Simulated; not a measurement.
A plane-wave DFT run (scalar-relativistic PAW potentials unless the input names others): input and command.

```yaml
crystal:
  lattice:
    - [4.0841721965, 0.0, 0.0]
    - [0.0, 4.0841721965, 0.0]
    - [0.0, 0.0, 2.80369883]
  atoms:
    - { symbol: Al, position: [0.5, 0.0, 0.5] }
    - { symbol: Al, position: [0.0, 0.5, 0.5] }
    - { symbol: Cu, position: [0.0, 0.0, 0.0] }
basis:
  ecutwfc: "520 ev"
kpoints:
  mp_grid: { grid: [12, 12, 16] }
hamiltonian:
  xc: pbesol
scf:
  occupations: { method: gaussian, width: 0.15 }
  max_iter: 80
output:
  forces: true
  eigenvalues: true
  stress: true
```

```bash
dft run input.yaml --threads 2 --pin off --max-ram 5120MiB --backend cpu --events-out ev --progress --plain --runs-dir out
```

Q: What is wrong with this input?

A: The program refuses it, because of a cutoff in the wrong unit (basis.ecutwfc: 420 → "520 ev"). With the sound run's settings it is accepted.

Abridged log:
```
Error: YAML parse error: error: line 11 column 12: unknown unit factor `ev` — a unit is read by its exact case: `eV` is a unit here, `ev` is not
  --> <input>:11:12
   |
 9 |     - { symbol: Cu, position: [0.0, 0.0, 0.0] }
10 | basis:
11 |   ecutwfc: "520 ev"
   |            ^ unknown unit factor `ev` — a unit is read by its exact case: `eV` is a unit here, `ev` is not
12 | kpoints:
13 |   mp_grid: { grid: [12, 12, 16] }
   |
```